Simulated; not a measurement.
**Cu3Pd: energy from the work of forces and stress**

```
Cu Pd
1.0
     3.69700    0.00000    0.00000
     0.00000    3.69700    0.00000
     0.00000    0.00000    3.65900
Cu Pd
3 1
Direct
  0.00000 0.50000 0.50000
  0.50000 0.00000 0.50000
  0.50000 0.50000 0.00000
  0.00000 0.00000 0.00000
```

Level of theory: DFT PBE, scalar-relativistic, plane waves, PAW.

Cutoff 420 eV; k points 12×12×12 on the computed 4-atom cell (Γ-centred); Gaussian smearing, width 0.10 eV; no spin polarisation.

At the start the stress (GPa, compression positive, xx yy zz yz xz xy) is 4.40 4.40 4.95 0.00 0.00 0.00 and all forces are under 0.005 eV/Å. Each variant moves atoms by u and then strains the cell by ε, so an atom ends at (r + u)(1 + ε); shears are tensor components, each standing twice in ε. The starting volume is 50.01 Å³.

Variant 1: strain (xx yy zz yz xz xy, %) 2.65 2.65 5.65 0.00 0.00 0.00, moves (Å) Cu1 (0.000, 0.000, 0.085); Cu2 (0.000, 0.000, -0.085). There the stress is -8.76 -8.76 -9.49 0.00 0.00 0.00 GPa and the forces (eV/Å) are Cu1 (0.00, 0.00, -0.41); Cu2 (0.00, 0.00, 0.41); Cu3 (0.00, 0.00, 0.00); Pd4 (0.00, 0.00, 0.00).

Variant 2: strain (xx yy zz yz xz xy, %) -5.27 -5.27 0.73 0.00 0.00 0.00. There the stress is 28.88 28.88 23.53 0.00 0.00 0.00 GPa.

Variant 3: strain (xx yy zz yz xz xy, %) -3.00 -3.00 -1.50 0.00 0.00 0.00. There the stress is 20.51 20.51 20.10 0.00 0.00 0.00 GPa.

Variant 4: strain (xx yy zz yz xz xy, %) -2.70 -2.70 3.30 0.00 0.00 0.00. There the stress is 10.13 10.13 6.11 0.00 0.00 0.00 GPa.

Question: Estimate each change of free energy from forces and stresses by the trapezoid rule along the path (r + tu)(1 + tε), t from 0 to 1, and compare with the computed change.

Answer: The derivative of the energy along the path is −F·u(1 + tε) for the atoms and −V σ(1 + tε)⁻¹ : ε for the cell, with F, σ and V taken at t (σ positive in compression; 1 eV/Å³ = 160.2 GPa). Averaging t = 0 and t = 1 gives, in meV per atom:
```tsv
variant	work on atoms	work on cell	sum	computed
1	9.2	21.6	30.9	38.1
2	0.0	124.0	124.0	115.9
3	0.0	70.1	70.1	67.9
4	0.0	16.9	16.9	15.9
```

The rule is exact for a quadratic energy surface and overshoots a term ct³ by c/2, so the difference between the last two columns measures the net anharmonic part along the path (terms of opposite sign can cancel, and the finite basis adds a little): 3 to 19 % here.

Cost: 5 timed runs behind this (PBE single point; inputs of 4 atoms) took 15 to 46 s of wall time each (median 18 s), on one thread (processor not recorded). The program was a development build.
